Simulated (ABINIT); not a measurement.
Crystal: Mo2C.

```
Mo C
1.0
     3.05605    0.00000    0.00000
    -1.52802    2.64662    0.00000
     0.00000    0.00000    4.63896
Mo C
2 1
Direct
  0.66667 0.33333 0.75023
  0.33333 0.66667 0.24977
  0.00000 0.00000 0.50000
```

The cell comes from a database or a generator and needn't be the stable form of this composition.

- Program: ABINIT 10.8.3 (patched build)
- Task: relaxation of cell and atoms
- Functional: LDA
- Potentials or basis: PseudoDojo NC SR LDA v0.4.1 standard
- Cutoff: 1116 eV
- k mesh: 8 × 8 × 4
- Occupations: fermi-dirac, width 0.05 eV
- Spin: no spin polarisation

At the start: pressure -10.0 GPa; volume 12.51 Å³/atom.

Q: How do energy, volume and symmetry change on relaxing?

A: Over 7 steps the energy falls by 12.9 meV/atom and the volume is 12.11 Å³/atom (-3.2 %); space group P-3m1 (No. 164, to 0.05 Å).

The path:
| step | energy change (eV) | largest force (eV/Å) | pressure (GPa) | volume (Å³) |
| --- | --- | --- | --- | --- |
| 1 | 0.0000 | 0.3102 | -9.98 | 37.52 |
| 2 | -0.0379 | 0.1152 | -0.15 | 36.39 |
| 3 | -0.0384 | 0.0825 | -0.03 | 36.36 |
| 4 | -0.0388 | 0.0009 | 0.00 | 36.33 |
| 5 | -0.0388 | 0.0019 | 0.00 | 36.33 |
| 6 | -0.0388 | 0.0015 | 0.00 | 36.33 |
| 7 | -0.0388 | 0.0004 | 0.00 | 36.33 |

Final structure:
```yaml
crystal:
  lattice:
    - [3.02936, 0.00000, 0.00000]
    - [-1.51468, 2.62351, 0.00000]
    - [0.00000, 0.00000, 4.57138]
  atoms:
    - { symbol: Mo, position: [0.66667, 0.33333, 0.75035] }
    - { symbol: Mo, position: [0.33333, 0.66667, 0.24965] }
    - { symbol: C, position: [0.00000, 0.00000, 0.50000] }
```

Run time: the LDA cell relaxation behind this (3 atoms in its input) took 2.1 min of wall time on 4 MPI ranks of Arm Neoverse V2. Command: `mpirun --bind-to none -np 4 abinit run.abi > log 2>&1`. The host was shared with other jobs.
